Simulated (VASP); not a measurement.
# Input and output of a VASP r²SCAN single-point calculation on CsBr (strained measured structure)

INCAR

```
ISMEAR = 0
LWAVE = .FALSE.
ALGO = Normal
LCHARG = .FALSE.
LREAL = .FALSE.
IBRION = -1
LASPH = .TRUE.
PREC = Accurate
METAGGA = R2SCAN
NBANDS = 15
ENCUT = 520
EDIFF = 1E-7
NELM = 120
NSW = 0
SIGMA = 0.01
ISIF = 2
```

KPOINTS

```
KPOINTS created by Atomic Simulation Environment
0
Gamma
6 6 6
0 0 0
```

KPOINTS_OPT

```
special points
4
Reciprocal
0.0000000000 0.0000000000 0.0000000000 1
0.0000000000 0.5000000000 0.0000000000 1
0.5000000000 0.5000000000 0.0000000000 1
0.5000000000 0.5000000000 0.5000000000 1
```

POSCAR

```
Cs Br
 1.0000000000000000
     4.3196006074000000    0.0000000000000000    0.0000000000000000
     0.0000000000000000    4.3196006074000000    0.0000000000000000
     0.0000000000000000    0.0000000000000000    4.2055631512999998
 Cs  Br
   1   1
Cartesian
  0.0000000000000000  0.0000000000000000  0.0000000000000000
  2.1598003037000004  2.1598003037000004  2.1027815756500003
```

VASP ran with the recommended PBE PAW datasets (16 valence electrons in the cell).

Command

```
mpirun -np 1 vasp_std
```

OSZICAR

```
N       E                     dE             d eps       ncg     rms          rms(c)
DAV:   1     0.507920612328E+02    0.50792E+02   -0.67106E+03  1200   0.928E+02
DAV:   2    -0.386937369402E+02   -0.89486E+02   -0.82098E+02  1730   0.157E+02
DAV:   3    -0.458739332660E+02   -0.71802E+01   -0.71441E+01  1606   0.486E+01
DAV:   4    -0.459382602866E+02   -0.64327E-01   -0.64320E-01  1382   0.532E+00
DAV:   5    -0.459385712618E+02   -0.31098E-03   -0.31097E-03  1620   0.393E-01    0.173E+00
DAV:   6    -0.423717690856E+02    0.35668E+01   -0.56344E-01  1494   0.576E+00    0.135E+00
DAV:   7    -0.423134869362E+02    0.58282E-01   -0.32642E-01  1564   0.306E+00    0.719E-01
DAV:   8    -0.423177998340E+02   -0.43129E-02   -0.38114E-02  1424   0.120E+00    0.349E-01
DAV:   9    -0.423182798452E+02   -0.48001E-03   -0.72724E-03  1459   0.686E-01    0.107E-01
DAV:  10    -0.423184058823E+02   -0.12604E-03   -0.26601E-03  1578   0.274E-01    0.672E-02
DAV:  11    -0.423183510750E+02    0.54807E-04   -0.35527E-04  1501   0.126E-01    0.733E-03
DAV:  12    -0.423183512961E+02   -0.22112E-06   -0.14785E-05  1347   0.264E-02    0.323E-03
DAV:  13    -0.423183514259E+02   -0.12978E-06   -0.10986E-06  1480   0.740E-03    0.888E-04
DAV:  14    -0.423183513990E+02    0.26819E-07   -0.10344E-07  1268   0.178E-03
   1 F= -.42318351E+02 E0= -.42318351E+02  d E =-.263928E-56
       N       E                     dE             ncg
DAV:   1     0.150877769192E+04   -0.15035E+04      120
DAV:   2     0.113755758490E+04   -0.37122E+03      178
DAV:   3     0.111032211421E+04   -0.27235E+02      155
DAV:   4     0.111008554186E+04   -0.23657E+00      141
DAV:   5     0.111008427835E+04   -0.12635E-02      155
DAV:   6     0.111008426705E+04   -0.11302E-04      155
DAV:   7     0.111008426692E+04   -0.12924E-06      155
DAV:   8     0.111008426692E+04   -0.15164E-08      116
```

From OUTCAR

```
k-points           NKPTS =     40   k-points in BZ     NKDIM =     40   number of bands    NBANDS=     15

   NELECT =      16.0000    total number of electrons

   dimension x,y,z NGX =    32 NGY =   32 NGZ =   32
   dimension x,y,z NGXF=    64 NGYF=   64 NGZF=   64

  energy-cutoff  :      520.00
  volume of cell :       78.47
      direct lattice vectors                 reciprocal lattice vectors
     4.319600607  0.000000000  0.000000000     0.231502884  0.000000000  0.000000000
     0.000000000  4.319600607  0.000000000     0.000000000  0.231502884  0.000000000
     0.000000000  0.000000000  4.205563151     0.000000000  0.000000000  0.237780284

 k-points in reciprocal lattice and weights: KPOINTS created by Atomic Simulation Env
   0.00000000  0.00000000  0.00000000       0.005
   0.16666667  0.00000000  0.00000000       0.019
   0.33333333  0.00000000  0.00000000       0.019
   0.50000000  0.00000000  0.00000000       0.009
   0.16666667  0.16666667  0.00000000       0.019
   0.33333333  0.16666667  0.00000000       0.037
   0.50000000  0.16666667  0.00000000       0.019
   0.33333333  0.33333333  0.00000000       0.019
   ...

 E-fermi :  -0.4584

 k-point     1 :       0.0000    0.0000    0.0000
  band No.  band energies     occupation
      1     -20.9470      2.00000
      2     -13.4448      2.00000
      3      -7.1799      2.00000
      4      -7.1799      2.00000
      5      -7.1223      2.00000
      6      -0.6723      2.00000
      7      -0.6723      2.00000
      8      -0.5678      2.00000
      9       4.6368      0.00000
     10       4.7184      0.00000
     11       4.8147      0.00000
     12       9.0435      0.00000
     13       9.2700      0.00000
     14       9.2700      0.00000
     15      11.9690      0.00000

 k-point     2 :       0.1667    0.0000    0.0000
  band No.  band energies     occupation
      1     -20.9338      2.00000
      2     -13.4509      2.00000
      3      -7.2711      2.00000
      4      -7.1537      2.00000
      5      -7.0983      2.00000
      6      -1.0562      2.00000
      7      -0.7298      2.00000
      8      -0.6145      2.00000
      9       4.9406      0.00000
     10       5.3002      0.00000
     11       5.3561      0.00000
     12       8.9487      0.00000
     13       9.1345      0.00000
     14       9.4108      0.00000
     15      10.7040      0.00000

 k-point     3 :       0.3333    0.0000    0.0000
  band No.  band energies     occupation
      1     -20.9071      2.00000
      2     -13.4649      2.00000
      3      -7.4361      2.00000
      4      -7.0999      2.00000
      5      -7.0493      2.00000
      6      -1.6794      2.00000
      7      -0.8477      2.00000
      8      -0.7108      2.00000
      9       5.4123      0.00000
     10       6.5647      0.00000
     11       6.8389      0.00000
     12       8.9205      0.00000
     13       9.0221      0.00000
     14       9.0853      0.00000
     15       9.7545      0.00000

 k-point     4 :       0.5000    0.0000    0.0000
  band No.  band energies     occupation
      1     -20.8936      2.00000
      2     -13.4728      2.00000
      3      -7.5106      2.00000
      4      -7.0723      2.00000
      5      -7.0242      2.00000
      6      -1.9463      2.00000
      7      -0.9079      2.00000
      8      -0.7603      2.00000
      9       5.7630      0.00000
     10       7.2805      0.00000
     11       7.8534      0.00000
     12       8.3374      0.00000
     13       9.0066      0.00000
     14       9.0496      0.00000
     15       9.9777      0.00000

 k-point     5 :       0.1667    0.1667    0.0000
  band No.  band energies     occupation
      1     -20.9211      2.00000
      2     -13.4483      2.00000
      3      -7.3314      2.00000
      4      -7.2011      2.00000
      5      -7.0765      2.00000
      6      -1.2050      2.00000
      7      -0.8519      2.00000
      8      -0.6378      2.00000
      9       5.2751      0.00000
     10       5.7227      0.00000
     11       5.7287      0.00000
     12       8.6341      0.00000
     13       8.7474      0.00000
     14       9.7246      0.00000
     15      11.0262      0.00000

 k-point     6 :       0.3333    0.1667    0.0000
  band No.  band energies     occupation
      1     -20.8955      2.00000
      2     -13.4445      2.00000
      3      -7.4914      2.00000
      4      -7.2420      2.00000
      5      -7.0322      2.00000
      6      -1.5776      2.00000
      7      -0.9559      2.00000
      8      -0.6881      2.00000
      9       5.6476      0.00000
     10       6.4806      0.00000
     11       7.0071      0.00000
     12       8.3674      0.00000
     13       8.7055      0.00000
     14       9.3570      0.00000
     15      10.0592      0.00000

 k-point     7 :       0.5000    0.1667    0.0000
  band No.  band energies     occupation
      1     -20.8825      2.00000
      2     -13.4434      2.00000
      3      -7.5684      2.00000
      4      -7.2593      2.00000
      5      -7.0096      2.00000
      6      -1.7502      2.00000
      7      -0.9991      2.00000
      8      -0.7150      2.00000
      9       5.8499      0.00000
     10       6.9925      0.00000
     11       7.4181      0.00000
     12       8.5210      0.00000
     13       8.8044      0.00000
     14       8.8163      0.00000
     15      10.1241      0.00000

 k-point     8 :       0.3333    0.3333    0.0000
  band No.  band energies     occupation
      1     -20.8721      2.00000
      2     -13.4035      2.00000
      3      -7.6159      2.00000
      4      -7.4905      2.00000
      5      -6.9976      2.00000
      6      -1.4260      2.00000
      7      -1.1090      2.00000
      8      -0.6429      2.00000
      9       5.5589      0.00000
     10       6.2084      0.00000
     11       7.7491      0.00000
     12       8.1926      0.00000
     13       8.3830      0.00000
     14       9.2490      0.00000
     15      10.5832      0.00000

 k-point     9 :       0.5000    0.3333    0.0000
  band No.  band energies     occupation
      1     -20.8602      2.00000
      2     -13.3828      2.00000
      3      -7.6881      2.00000
      4      -7.5961      2.00000
      5      -6.9801      2.00000
      6      -1.3839      2.00000
      7      -1.1478      2.00000
      8      -0.6204      2.00000
      9       5.4567      0.00000
     10       5.9983      0.00000
     11       7.7306      0.00000
     12       7.7715      0.00000
     13       8.8436      0.00000
     14      10.3960      0.00000
     15      11.0636      0.00000

 k-point    10 :       0.5000    0.5000    0.0000
  band No.  band energies     occupation
      1     -20.8490      2.00000
      2     -13.3517      2.00000
      3      -7.7499      2.00000
      4      -7.7499      2.00000
      5      -6.9651      2.00000
      6      -1.2079      2.00000
      7      -1.2079      2.00000
      8      -0.5708      2.00000
      9       5.1803      0.00000
     10       5.6295      0.00000
     11       7.4049      0.00000
     12       7.4049      0.00000
     13      11.0235      0.00000
     14      11.2866      0.00000
     15      11.2866      0.00000

 k-point    11 :       0.0000    0.0000    0.1667
  band No.  band energies     occupation
      1     -20.9300      2.00000
      2     -13.4454      2.00000
      3      -7.2555      2.00000
      4      -7.1496      2.00000
      5      -7.1496      2.00000
      6      -0.9931      2.00000
      7      -0.7218      2.00000
      8      -0.7218      2.00000
      9       4.9135      0.00000
     10       5.3041      0.00000
     11       5.4871      0.00000
     12       9.0428      0.00000
     13       9.0428      0.00000
     14       9.2026      0.00000
     15      10.8525      0.00000

 k-point    12 :       0.1667    0.0000    0.1667
  band No.  band energies     occupation
      1     -20.9173      2.00000
      2     -13.4431      2.00000
      3      -7.3175      2.00000
      4      -7.1950      2.00000
      5      -7.1260      2.00000
      6      -1.1640      2.00000
      7      -0.8177      2.00000
      8      -0.7527      2.00000
      9       5.3029      0.00000
     10       5.7024      0.00000
     11       5.8234      0.00000
     12       8.4562      0.00000
     13       8.7852      0.00000
     14       9.6417      0.00000
     15      11.1993      0.00000

 k-point    13 :       0.3333    0.0000    0.1667
  band No.  band energies     occupation
      1     -20.8917      2.00000
      2     -13.4397      2.00000
      3      -7.4816      2.00000
      4      -7.2308      2.00000
      5      -7.0777      2.00000
      6      -1.5663      2.00000
      7      -0.8818      2.00000
      8      -0.8185      2.00000
      9       5.7443      0.00000
     10       6.4219      0.00000
     11       7.0052      0.00000
     12       8.2026      0.00000
     13       8.7310      0.00000
     14       9.2562      0.00000
     15      10.1432      0.00000

 ...

  Total        0.1631491      0.1631491      0.4702593      0.0000000      0.0000000      0.0000000
  in kB        3.3310709      3.3310709      9.6014462      0.0000000      0.0000000      0.0000000
  external PRESSURE =       5.4211960 kB  Pullay stress =       0.0000000 kB

 POSITION                                       TOTAL-FORCE (eV/Angst)
 -----------------------------------------------------------------------------------
      0.00000      0.00000      0.00000         0.000000      0.000000      0.000000
      2.15980      2.15980      2.10278         0.000000      0.000000      0.000000
 -----------------------------------------------------------------------------------
    total drift:                                0.000000      0.000000     -0.000000

  FREE ENERGIE OF THE ION-ELECTRON SYSTEM (eV)
  ---------------------------------------------------
  free  energy   TOTEN  =       -42.3183513990 eV

  energy  without entropy=      -42.3183513990  energy(sigma->0) =      -42.31835140
```

```json
{"gap between bands v and c": "5.20 eV", "least direct gap": "5.20 eV", "pressure": "0.5 GPa"}
```

Band v is the last that the valence electrons fill when counted band by band, and c is the next.

The run took about 82 s on one core of a shared host (Intel Xeon Platinum 8488C) and held 0.22 GiB at most.
